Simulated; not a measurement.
How far is PAW off for RbCl?

```yaml
crystal:
  lattice:
    - [3.93597, 0.00000, 0.00000]
    - [0.00000, 3.93597, 0.00000]
    - [0.00000, 0.00000, 3.93597]
  atoms:
    - { symbol: Rb, position: [0.00000, 0.00000, 0.00000] }
    - { symbol: Cl, position: [0.50000, 0.50000, 0.50000] }
```

Atoms are numbered in the order listed.

The cell is the one relaxed in the Materials Project (mp-23299), not relaxed further here; entries there can be hypothetical.

Methods: DFT, r2SCAN, PAW with the program's default frozen-core files, scalar-relativistic; DFT, r2SCAN, all-electron LAPW, scalar-relativistic.

For PAW: a Γ-centred 6×6×6 k mesh, Fermi–Dirac smearing of 0.03 eV, cutoff 500 eV, no spin polarisation; the PAW files were made with PBE, and the program remakes their frozen cores for this functional. LAPW targets a basis error of 1 meV/atom. The runs share mesh, smearing and spin set-up. Plane-wave (PAW) pressures include the program's estimate of the Pulay term.

Stress and pressure are positive in compression.

Levels count from the top of the valence band.

PAW results:

| quantity | PAW |
| --- | --- |
| pressure (GPa) | -0.05 |
| band gap (eV) | 5.748 |
| highest filled level at R (eV) | -1.223 |
| lowest empty level at R (eV) | 10.360 |
| highest filled level at M (eV) | 0.000 |
| lowest empty level at M (eV) | 6.847 |
| highest filled level at Γ (eV) | -0.092 |
| lowest empty level at Γ (eV) | 5.748 |

Q: What does full-potential LAPW give for the same quantities?

A: 
| quantity | LAPW |
| --- | --- |
| pressure (GPa) | -0.06 |
| band gap (eV) | 5.747 |
| highest filled level at R (eV) | -1.222 |
| lowest empty level at R (eV) | 10.363 |
| highest filled level at M (eV) | 0.000 |
| lowest empty level at M (eV) | 6.848 |
| highest filled level at Γ (eV) | -0.092 |
| lowest empty level at Γ (eV) | 5.747 |

Of two timed runs behind this (inputs of 2 atoms), the shorter needed 12 s of wall time and the longer 13 s, on one thread of Arm Neoverse V2. Launch command: `dft run input.yaml --threads 1 --pin off --max-ram 2048MiB --backend cpu --events-out ev --progress --plain --runs-dir out`. The hosts were shared with other jobs. The program was a development build.
